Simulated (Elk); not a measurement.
KCl (Sylvite) under changes of volume

One of the cells (31.151 Å³/atom); the others are scaled copies at fixed shape and fractional positions:

```xyz
2
Lattice="0.0000 3.1465 3.1465 3.1465 0.0000 3.1465 3.1465 3.1465 0.0000" Properties=species:S:1:pos:R:3 pbc="T T T"
K     0.0000    0.0000    0.0000
Cl    3.1465    3.1465    3.1465
```

| Item | Value |
| --- | --- |
| Program | Elk 11.2.3 (patched build) |
| Functional | LDA |
| Potentials or basis | APW+lo converged |
| rgkmax | 10 |
| k mesh | 7 × 7 × 7 |
| Occupations | fermi-dirac, width 0.05 eV |
| Spin | no spin polarisation |

```csv
volume (Å³/atom),energy over the lowest point (meV/atom),gap on the mesh (eV)
29.282,0.00,4.95
29.905,4.41,4.88
30.528,10.24,4.81
31.151,?,?
31.774,25.42,4.68
32.397,34.47,4.62
33.020,44.33,4.56
```

Problem. What does the run at 31.151 Å³/atom give?

Solution. Energy over the lowest point 17.29 meV/atom; gap on the mesh 4.74 eV.

Worked out: A Birch-Murnaghan fit of order 3 (a polynomial in V^(-2/3)) to the other rows has no minimum within the range. It gives 17.29 meV/atom at 31.151 Å³/atom, against the run's 17.29. A straight line through the other rows of the gap, of slope -3.25 eV per unit of ln V (its deformation potential), gives 4.75 eV, against the run's 4.74.

Energies are extrapolated to zero smearing.

Caveats: an odd mesh through Γ misses points on the zone boundary, where band edges often lie (some runs).

Run times: 7 timed runs behind this (LDA equation of state; inputs of 2 atoms) needed 22 to 29 s of wall time each (median 25 s), on 4 threads of AMD EPYC 7R43 (Zen 3). Launch command: `OMP_NUM_THREADS=4 elk`. The hosts were shared, so the times are rough.
